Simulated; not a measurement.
What DFT gives for Mo2N

```
CELL_PARAMETERS angstrom
0.00000 4.17944 0.00000
4.17944 0.00000 0.00000
2.08972 2.08972 -3.98042
ATOMIC_POSITIONS crystal
Mo 0.25800 0.25800 0.48400
Mo 0.00800 0.50800 0.98400
Mo 0.49200 0.99200 0.01600
Mo 0.74200 0.74200 0.51600
N 0.00000 0.00000 0.00000
N 0.75000 0.25000 0.50000
```

Method: PBE, no spin polarisation; PAW, plane waves to 420 eV, 9×9×9 Γ-centred mesh, fermi-dirac occupations (width 0.1 eV), atoms fixed.

Question: What happens at the Fermi level?

Answer: It is a metal, with about 3.8 states/eV a cell as the mean within 0.25 eV of the Fermi level, mostly Mo d (89 %).

Question: Give the Bader charges.

Answer: Bader charges in e: Mo +0.76, N -1.52. In the mean Mo gives up most and N takes most.

Question: What does the stress say?

Answer: The pressure is 16.2 GPa (compression positive), so with the atoms held at these fractions the cell would first expand.

Question: Where is the largest force?

Answer: The largest is on Mo1 (and as large on other atoms): 0.49 eV/Å, components (0.00, 0.00, 0.49). It makes 180° with the line to a nearest neighbour, N5 at 2.05 Å, pointing away from it.

Question: Is it stable against the elements?

Answer: -0.24 eV an atom against the elements' usual phases (free molecules for gases, crystals otherwise, with no correction for O₂ or N₂), so it is bound against them; other compounds may still compete. Relaxing would lower it.

Origin: a database entry at a rescaled volume. Caveats: many states at the Fermi level without spin polarisation, so a magnetic state may lie lower; atoms or cell far from equilibrium.

Time and hardware: the run behind this (6 atoms in its input) needed 80 s of wall time on one thread (processor not recorded). The program was a development build.
